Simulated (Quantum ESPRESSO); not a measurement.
Runs of Quantum ESPRESSO 7.5 on InTe. The structure is cubic, space group Fm-3m (No. 225). Conventional cell: a = 6.160 Å, b = 6.160 Å, c = 6.160 Å, α = 90.00°, β = 90.00°, γ = 90.00°. Te (site symmetry m-3m) has 6 In at 3.08 Å as nearest neighbours. In (site symmetry m-3m) is surrounded by 6 Te at 3.08 Å. 

```csv
level,k mesh,symmetry,SCF threshold,form of the LDA correlation,gap on the mesh (eV),pressure (GPa)
M06L,6 × 6 × 6,off,1e-08 Ry,-,none,4.7
r2SCAN,6 × 6 × 6,off,1e-08 Ry,-,none,0.5
LDA,8 × 8 × 8,-,4e-10 Ry,PZ81,none,-1.5
PBEsol,8 × 8 × 8,-,4e-10 Ry,-,none,0.2
WC,8 × 8 × 8,-,4e-10 Ry,-,none,(a)
SCAN,6 × 6 × 6,off,1e-08 Ry,-,none,-0.2
PBE,8 × 8 × 8,-,4e-10 Ry,-,none,(b)
AM05,8 × 8 × 8,-,4e-10 Ry,-,none,0.5
```

Alike in all rows: task band structure; potentials or basis SG15 PBE 1.2; no spin polarisation; cell as given; cutoff (eV) 952; smearing fermi-dirac 0.05 eV.

Question: Estimate the missing entries.

Answer: (a) 0.3; (b) 3.1.

Caveats: spin-orbit coupling is left out, which moves the levels of the heavy elements; the potentials were made for another functional, which shifts forces and pressure (some runs); some levels on the path didn't converge (some runs).

A k mesh can miss the band edges, and the runs leave out spin-orbit coupling on In, Te.

A gap of «none» marks a metal or a gap under the smearing width.

Timing: 8 timed runs behind this (inputs of 2 atoms) took 82 s to 12 min of wall time each (median 84 s), on one thread of AMD EPYC 7B13 (Zen 3). For example: PBE band structure, 82 s; PBEsol band structure, 82 s; AM05 band structure, 84 s; LDA band structure, 84 s; SCAN band structure, 9.7 min; M06L band structure, 12 min. This isn't a like-for-like benchmark. The hosts were shared with other jobs.
